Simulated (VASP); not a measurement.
Write the native input for VASP 6.6.1 that does the following.

```yaml
Task: single point
Functional: PBE
Potentials_or_basis: VASP PAW PBE potentials, release 64 (Sn_d, S)
Cutoff: 520 eV
k_mesh: 9 × 9 × 6
Occupations: gaussian, width 0.02 eV
Spin: no spin polarisation
Dipole_correction: no
Further_INCAR_settings: ALGO = Fast; EDIFF = 1e-06; NBANDS = 20
```

The structure of SnS2 lies in POSCAR:

```
SnS2
1.0
    3.7331286557      0.0000000000      0.0000000000
   -1.8665643278      3.2329842514      0.0000000000
    0.0000000000      0.0000000000      5.3702201800
Sn S
1 2
Direct
    0.0000000000      0.0000000000      0.0030938309
    0.6666666667      0.3333333333      0.2290219897
    0.3333333333      0.6666666667      0.7678841795
```

The cell isn't the ideal one: strained and moved within a subgroup.

These files were run (other wordings do the same):

INCAR

```
PREC     = Accurate       # precision mode
ENCUT    = 520            # plane-wave cutoff, eV
EDIFF    = 1E-6           # SCF threshold, eV
ISMEAR   = 0              # smearing method
SIGMA    = 0.02           # smearing width, eV
LREAL    = False          # projectors in reciprocal space
LASPH    = True           # aspherical terms in the spheres
NELM     = 100            # most SCF steps
ALGO     = Fast           # electronic algorithm
ISIF     = 2              # what is computed and relaxed
LWAVE    = False          # write WAVECAR
LCHARG   = True           # write CHGCAR
GGA      = PE             # functional
LELF     = True           # ELF
LVHAR    = True         
NBANDS   = 20             # bands
```

KPOINTS

```
Automatic mesh
0
Gamma
  9 9 6
```

Potentials or basis: VASP PAW PBE potentials, release 64 (Sn_d, S).

Launch:

```sh
$ cat potpaw_PBE.64/Sn_d/POTCAR potpaw_PBE.64/S/POTCAR > POTCAR
$ mpirun -np 1 vasp_std > vasp.out
```

Results of the run:

The pressure is 12.7 GPa and the largest force is 2.504 eV/Å. The band gap on the k mesh is 1.07 eV, indirect (least direct gap 1.08 eV).

Caveat: spin-orbit coupling is left out, which moves the levels of the heavy elements; an odd mesh through Γ misses points on the zone boundary, where band edges often lie; this functional lacks dispersion, which binds the layers, so the pressure and a relaxed spacing across them are unreliable; forces of over 1 eV/Å show positions far from the minimum, so gaps and moduli don't describe the material at rest.

It took 63 s on 1 thread of Intel(R) Xeon(R) Platinum 8488C (Sapphire Rapids), with other jobs on the host, peak memory 0.22 GiB.
